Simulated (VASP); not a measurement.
# C (Fd-3m) in VASP: a series of runs, part 2 of 2

VASP 6.6.1. The steps go on from the part before.

### Step 4. Single point, LDA (grid = ENCUT=400 dk=0.6 cell=2x2x2 ISMEAR=0 SIGMA=0.05 LREAL=Auto EDIFF=1e-06)

File INCAR:

```
SYSTEM = C
  ALGO = Fast
  EDIFF = 1E-6
  ENCUT = 400
  ISIF = 2
  ISMEAR = 0
  LASPH = .TRUE.
  LCHARG = .FALSE.
  LREAL = Auto
  LWAVE = .FALSE.
  NBANDS = 40
  NELM = 120
  PREC = Accurate
  SIGMA = 0.05
```

File KPOINTS:

```
k-points
0
G
  3 3 3
  0 0 0
```

File POSCAR:

```
C
1.0
    0.0000000000      3.5667400000      3.5667400000
    3.5667400000      0.0000000000      3.5667400000
    3.5667400000      3.5667400000      0.0000000000
C
16
Direct
    0.3750000000      0.3750000000      0.3750000000
    0.3750000000      0.3750000000      0.8750000000
    0.3750000000      0.8750000000      0.3750000000
    0.3750000000      0.8750000000      0.8750000000
    0.8750000000      0.3750000000      0.3750000000
    0.8750000000      0.3750000000      0.8750000000
    0.8750000000      0.8750000000      0.3750000000
    0.8750000000      0.8750000000      0.8750000000
    0.2500000000      0.2500000000      0.2500000000
    0.2500000000      0.2500000000      0.7500000000
    0.2500000000      0.7500000000      0.2500000000
    0.2500000000      0.7500000000      0.7500000000
    0.7500000000      0.2500000000      0.2500000000
    0.7500000000      0.2500000000      0.7500000000
    0.7500000000      0.7500000000      0.2500000000
    0.7500000000      0.7500000000      0.7500000000
```

Potentials or basis: VASP PAW LDA potentials, release 64 (C).

The run is started by

```bash
cat potpaw_LDA.64/C/POTCAR > POTCAR
mpirun -np 1 vasp_std > vasp.out
```

OUTCAR:

```text
SYSTEM = C
   EDIFF = 1E-6
   ENCUT = 400
   ISIF = 2
   ISMEAR = 0
   LASPH = .TRUE.
   LREAL = Auto
   NELM = 120
   PREC = Accurate

 Found      4 irreducible k-points:

 Following reciprocal coordinates:
            Coordinates               Weight
  0.000000  0.000000  0.000000      1.000000
  0.333333  0.000000  0.000000      8.000000
  0.333333  0.333333  0.000000      6.000000
 -0.333333  0.333333  0.000000     12.000000
   k-points           NKPTS =      4   k-points in BZ     NKDIM =      4   number of bands    NBANDS=     40
   number of dos      NEDOS =    301   number of ions     NIONS =     16
   total plane-waves  NPLWV =  46656
   dimension x,y,z NGX =    36 NGY =   36 NGZ =   36
   dimension x,y,z NGXF=    72 NGYF=   72 NGZF=   72
   ions per type =              16
   NGX,Y,Z   is equivalent  to a cutoff of  11.86, 11.86, 11.86 a.u.
   NGXF,Y,Z  is equivalent  to a cutoff of  23.73, 23.73, 23.73 a.u.
 SYSTEM =  C
   PREC   = accura    normal or accurate (medium, high low for compatibility)
   ISTART =      0    job   : 0-new  1-cont  2-samecut
   ICHARG =      2    charge: 1-file 2-atom 10-const
   ISPIN  =      1    spin polarized calculation?
   LNONCOLLINEAR =      F non collinear calculations
   LSORBIT =      F    spin-orbit coupling
   LASPH  =      T    aspherical Exc in radial PAW
   ENCUT  =  400.0 eV  29.40 Ry    5.42 a.u.   8.23  8.23  8.23*2*pi/ulx,y,z
   NELM   =    120;   NELMIN=  2; NELMDL= -5     # of ELM steps
   EDIFF  = 0.1E-05   stopping-criterion for ELM
   LREAL  =      T    real-space projection
   EDIFFG = 0.1E-04   stopping-criterion for IOM
   NSW    =      0    number of steps for IOM
   IBRION =     -1    ionic relax: 0-MD 1-quasi-New 2-CG
   NFREE  =      0    steps in history (QN), initial steepest desc. (CG)
   ISIF   =      2    stress and relaxation
   ISYM   =      2    0-nonsym 1-usesym 2-fastsym
   POTIM  = 0.5000    time-step for ionic-motion
   TEBEG  =    0.0;   TEEND  =   0.0 temperature during run
   PSTRESS=    0.0 pullay stress
   NELECT =      64.0000    total number of electrons
   NUPDOWN=      -1.0000    fix difference up-down
   EMIN   =  10.00;   EMAX   =-10.00  energy-range for DOS
   EFERMI =   0.00;   METHOD = LEGACY
   ISMEAR =     0;   SIGMA  =   0.05  broadening in eV -4-tet -1-fermi 0-gaus
   EFERMI_NEDOS =   21; number of points for ismear=-14 and -15
   IALGO  =     68    algorithm
   IMIX   =      4    mixing-type and parameters
     AMIX     =   0.40;   BMIX     =  1.00
     AMIX_MAG =   1.60;   BMIX_MAG =  1.00
  volume/ion in A,a.u.               =       5.67        38.28
  Fermi-wavevector in a.u.,A,eV,Ry     =   1.457203  2.753714 28.891161  2.123440
  Thomas-Fermi vector in A             =   2.574032
   LORBIT       =      0    0 simple, 1 ext, 2 COOP (PROOUT), +10 PAW based schemes
   GGA     = CA    functional components
   LHFCALC =     F    Hartree Fock is set to
   AEXX    =    0.0000 exact exchange contribution
   IVDW    =     0    specifies the selected vdW correction
   LEPSILON=     F    determine dielectric tensor
   LRPA    =     F    only Hartree local field effects (RPA)
 non-spin polarized calculation
 RMM-DIIS sequential band-by-band and
 Gauss-broadening in eV      SIGMA  =   0.05
  energy-cutoff  :      400.00
  volume of cell :       90.75
 maximum number of plane-waves:      1652
 NGX is ok and might be reduce to    36
   NGX = 17   NGY = 17   NGZ = 17

 number of electron      64.0000025 magnetization

 Free energy of the ion-electron system (eV)
  ---------------------------------------------------
  ext. energy  EPLUGINS =         0.00000000
  ---------------------------------------------------
  free energy    TOTEN  =      -161.89637215 eV

  energy without entropy =     -161.89637215  energy(sigma->0) =     -161.89637215

 E-fermi :  10.0163     XC(G=0): -13.4991

 val. band max:        9.7470044531   @ k =   0.0000   0.0000   0.0000
 cond. band min:      13.8508307288   @ k =   0.3333   0.3333   0.0000
 fundamental gap:      4.1038262757
 Fermi energy:        10.0163071529

 k-point     1 :       0.0000    0.0000    0.0000
  band No.  band energies     occupation
      1     -11.5967      2.00000
      2      -5.7562      2.00000
      3      -5.7562      2.00000
      4      -5.7562      2.00000
      5      -5.7562      2.00000
      6      -3.6360      2.00000
[... 32 lines left out ...]
     39      15.2885      0.00000
[... 128 lines left out ...]
     39      18.3575      0.00000
     40      18.4023      0.00000

------------------------ aborting loop because EDIFF is reached ----------------------------------------

  FORCE on cell =-STRESS in cart. coord.  units (eV):
  Direction    XX          YY          ZZ          XY          YZ          ZX
  --------------------------------------------------------------------------------------
  -------------------------------------------------------------------------------------
  Total       -8.7913387     -8.7913387     -8.7913387      0.0000000      0.0000000     -0.0000000
  in kB     -155.2105514   -155.2105514   -155.2105514      0.0000000      0.0000000     -0.0000000
  external PRESSURE =    -155.2105514 kB  Pullay stress =       0.0000000 kB

 VOLUME and BASIS-vectors are now :
 -----------------------------------------------------------------------------
  energy-cutoff  :      400.00
  volume of cell :       90.75
      direct lattice vectors                 reciprocal lattice vectors
     0.000000000  3.566740000  3.566740000    -0.140184034  0.140184034  0.140184034
     3.566740000  0.000000000  3.566740000     0.140184034 -0.140184034  0.140184034
     3.566740000  3.566740000  0.000000000     0.140184034  0.140184034 -0.140184034

 POSITION                                       TOTAL-FORCE (eV/Angst)
 -----------------------------------------------------------------------------------
      2.67505      2.67505      2.67505         0.000000      0.000000     -0.000000
      4.45843      4.45843      2.67505         0.000000      0.000000     -0.000000
      4.45843      2.67505      4.45843         0.000000      0.000000     -0.000000
      6.24179      4.45843      4.45843         0.000000      0.000000      0.000000
      2.67505      4.45843      4.45843         0.000000      0.000000     -0.000000
      4.45843      6.24179      4.45843         0.000000      0.000000     -0.000000
[... 8 lines left out ...]
      3.56674      3.56674      5.35011        -0.000000     -0.000000      0.000000
      5.35011      5.35011      5.35011        -0.000000     -0.000000     -0.000000
 -----------------------------------------------------------------------------------
    total drift:                                0.000000     -0.000000     -0.000000

  FREE ENERGIE OF THE ION-ELECTRON SYSTEM (eV)
  ---------------------------------------------------
  free  energy   TOTEN  =      -161.8963721509 eV

  energy  without entropy=     -161.8963721509  energy(sigma->0) =     -161.89637215
```

Run time: 32 s. Hardware: 1 thread of Intel Xeon Platinum 8488C (Sapphire Rapids), shared host; peak memory 0.16 GiB.

The run converged, but some of its settings lie outside the range that counts as converged, so its numbers aren't taken as properties of the crystal.

What came out:

```yaml
Free_energy: -161.8964 eV
Band_gap_on_the_k_mesh: 4.10 eV
```

Caveat: the k mesh is coarse (spacing up to 0.51 Å⁻¹), so the values aren't converged; the cutoff is under 1.25 times the usual one of these potentials, so pressure, stress and relaxed cells hold a basis-set (Pulay) error; an odd mesh through Γ misses points on the zone boundary, where band edges often lie.

### Step 5. Single point, LDA (grid = ENCUT=280 dk=0.45 cell=2x2x2 ISMEAR=0 SIGMA=0.05 LREAL=Auto EDIFF=1e-06)

INCAR: that of step 4 with these lines changed.

```diff
@@ -3,3 +3,3 @@
   EDIFF = 1E-6
-  ENCUT = 400
+  ENCUT = 280
   ISIF = 2
```

File KPOINTS:

```
k-points
0
G
  4 4 4
  0 0 0
```

POSCAR is that of step 4.

The run is started by

```bash
cat potpaw_LDA.64/C/POTCAR > POTCAR
mpirun -np 1 vasp_std > vasp.out
```

Wall time 26 s (1 thread of Intel Xeon Platinum 8488C (Sapphire Rapids), shared host); peak memory 0.13 GiB.

The run converged, but a check on its numbers failed (symmetry, net force, bounds or a known fault of this set-up), so they aren't taken as properties of the crystal.

Caveat: the cutoff lies under the usual one of these potentials, so the numbers hold a large basis-set error; the pressure on the cell as given is tens of GPa.

### Step 6. The reference run

An earlier run on the cell as given: functional PBE; potentials or basis VASP PAW PBE potentials, release 64 (C); cutoff 520 eV; k mesh 13 × 13 × 13; occupations fermi-dirac, width 0.05 eV; no spin polarisation.

* Pressure: 2.5 GPa
* Band gap on the k mesh: 4.14 eV, indirect (least direct gap 5.59 eV)
